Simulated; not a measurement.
ZnIn2Te4 (started from an entry of an open crystallographic database) at its r2SCAN geometry, run in a PAW code at 2 levels of theory. Calculated for a static, non-magnetic cell.

The PBE+SOC input:
```yaml
crystal:
  lattice:
    - [-3.1009233427, 3.1009233427, 6.2439704514]
    - [3.1009233427, -3.1009233427, 6.2439704514]
    - [3.1009233427, 3.1009233427, -6.2439704514]
  atoms:
    - { symbol: Zn, position: [0.0, 0.0, 0.0] }
    - { symbol: In, position: [0.5, 0.5, 0.0] }
    - { symbol: In, position: [0.75, 0.25, 0.5] }
    - { symbol: Te, position: [0.347471725, 0.3930705317, 0.4786485484] }
    - { symbol: Te, position: [0.6069294683, 0.0855780168, -0.0455988066] }
    - { symbol: Te, position: [0.9144219832, 0.8688231766, 0.5213514516] }
    - { symbol: Te, position: [0.1311768234, 0.652528275, 0.0455988066] }
kpoints:
  mp_grid: { grid: [6, 6, 6] }
  band_path:
    path:
      - [0.0, 0.0, 0.0]
      - [0.0, 0.0, 0.5]
      - [0.25, 0.25, 0.25]
      - [0.0, 0.5, 0.0]
      - [0.5, 0.5, -0.5]
      - [0.3116595557, 0.6883404443, -0.3116595557]
      - [-0.3116595557, 0.3116595557, 0.3116595557]
      - [-0.1233191114, 0.1233191114, 0.5]
      - [0.5, 0.5, -0.1233191114]
    npoints: 1
hamiltonian:
  xc: pbe
scf:
  occupations: { method: fermi_dirac, width: 0.02 }
  n_extra_bands: 10
magnetization:
  noncollinear: true
  spin_orbit: true
output:
  forces: true
  stress: true
  eigenvalues: true
  write_density: true
  write_potential: true
  elf: true
  volumetric_format: npy
```

Main results, then, where recorded, the levels near the gap in eV from the Fermi energy (columns number the bands from 0), one row a point of the path (Γ, X, P, N, M, S, S₀, R, G):
```
Crystal: 7 atoms, lattice volume = 240.161 Å³
Symmetry: 4 space group operations + 4 with time reversal
Magnetic group: BNS 82.40 (UNI 700)
```
```
Basis set: ecut = 420 eV, 4733 PW (Γ)
k-points: 36 of 216 (time reversal used)
SCF 1 converged in 10 iterations: F = -42451.963084 eV  dr2 = 9.82e-9
Free energy (F): -42451.963084 eV
Fermi energy:    7.184651 eV
--- Forces (eV/Å), atoms counted from 1 ---
  atom   1  Zn      0.00000      0.00000      0.00000
  atom   2  In      0.00000      0.00000      0.00000
  atom   3  In      0.00000      0.00000      0.00000
  atom   4  Te      0.09581    -0.15006      0.09285
  atom   5  Te    -0.15006    -0.09581    -0.09285
  atom   6  Te    -0.09581      0.15006      0.09285
  atom   7  Te      0.15006      0.09581    -0.09285
--- Stress (GPa, compression-positive) ---
        1.309516       0.000000       0.000000
        0.000000       1.309516       0.000000
        0.000000       0.000000       1.313787
  P = ⅓ Tr σ = 1.3109 GPa (13.109 kbar)
```

With PBE+SOC the gap is 0.67 eV and direct, at Γ.

Task: Another run on the same cell gave
```
Basis set: ecut = 420 eV, 4733 PW (Γ)
k-points: 14 of 64 (time reversal used)
SCF 1 stopped early in 4 iterations: F = -42437.190625 eV  dr2 = 4.14e-5
SCF 2 stopped early in 6 iterations: F = -42458.513456 eV  dr2 = 1.79e-5
hybrid outer 1: dexx = +5.275e-2 eV, tail = 3.18e-4 eV
SCF 3 converged in 7 iterations: F = -42458.513079 eV  dr2 = 8.61e-10
hybrid outer 2: dexx = +7.779e-6 eV, tail = 9.69e-8 eV, Δε = 2.38e-3 eV, ΔF = 3.31e-3 eV/Å
SCF 4 converged in 2 iterations: F = -42458.513080 eV  dr2 = 9.47e-10
hybrid outer 3: dexx = +2.372e-9 eV, tail = 2.28e-9 eV, Δε = 9.27e-5 eV, ΔF = 6.35e-5 eV/Å
Free energy (F): -42458.513080 eV
Fermi energy:    5.799921 eV
--- Forces (eV/Å), atoms counted from 1 ---
  atom   1  Zn      0.00000      0.00000      0.00000
  atom   2  In      0.00000      0.00000      0.00000
  atom   3  In      0.00000      0.00000      0.00000
  atom   4  Te      0.02832      0.11704      0.03146
  atom   5  Te      0.11704    -0.02832    -0.03146
  atom   6  Te    -0.02832    -0.11704      0.03146
  atom   7  Te    -0.11704      0.02832    -0.03146
--- Stress (GPa, compression-positive) ---
       -0.189296       0.000000       0.000000
        0.000000      -0.189296       0.000000
        0.000000       0.000000      -0.114919
  P = ⅓ Tr σ = -0.1645 GPa (-1.645 kbar)
```
```tsv
band_47	band_48	band_49	band_50	band_51	band_52	band_53
-2.111	-0.075	0.000	0.000	2.285	2.960	3.475
-1.095	-0.732	-0.601	-0.540	2.502	2.744	4.234
-1.159	-1.091	-0.606	-0.595	2.963	2.995	3.932
-1.678	-1.496	-1.115	-0.712	3.802	4.054	4.599
-1.566	-1.566	-0.961	-0.961	2.687	2.710	3.486
-1.747	-1.488	-0.896	-0.698	3.220	3.974	4.146
-1.747	-1.488	-0.896	-0.698	3.220	3.974	4.146
-1.191	-0.960	-0.690	-0.641	2.761	3.039	4.663
-1.191	-0.960	-0.690	-0.641	2.761	3.039	4.663
```
Which level of theory gave it?

Result: It is PBE0, judged by the exchange loop and the size of the gap (a near hybrid could fit too), on 4×4×4; the blocks that differ from the first input, but for the band path:
```yaml
kpoints:
  mp_grid: { grid: [4, 4, 4] }
hamiltonian:
  xc: pbe0
scf:
  occupations: { method: fixed }
  n_extra_bands: 5
```
(magnetization left out)
With PBE0 the gap is 2.28 eV and direct, at Γ. The mean stress, -0.2 GPa, is small, and the program warns that its thresholds are loose for a hybrid's stress.

Small level splittings and stresses of the hybrids carry the error of their coarser meshes.

Totals of different functionals, or with and without spin-orbit coupling, can't be compared.

Only the levels marked +SOC include spin-orbit coupling.

Cost: 5 timed runs behind this (inputs of 7 atoms) needed 9.7 s to 2.5 min of wall time each (median 98 s), on 2 threads of AMD EPYC 7R13 (Zen 3), plus one NVIDIA H100 GPU for 2 of the runs. For example: PBE band structure, 39 s on 2 threads; PBE relaxation, 98 s on 2 threads; PBE0 single point, 1.9 min on one NVIDIA H100 GPU, with 2 threads; r2SCAN relaxation, 2.5 min on 2 threads. Launch command of the longest: `dft run input.yaml --threads 2 --pin off --max-ram 20275MiB --backend cpu --events-out ev --progress --plain --runs-dir out`. The times give a sense of scale, and aren't a controlled comparison. The hosts were shared, so the times are rough. The program was a development build.
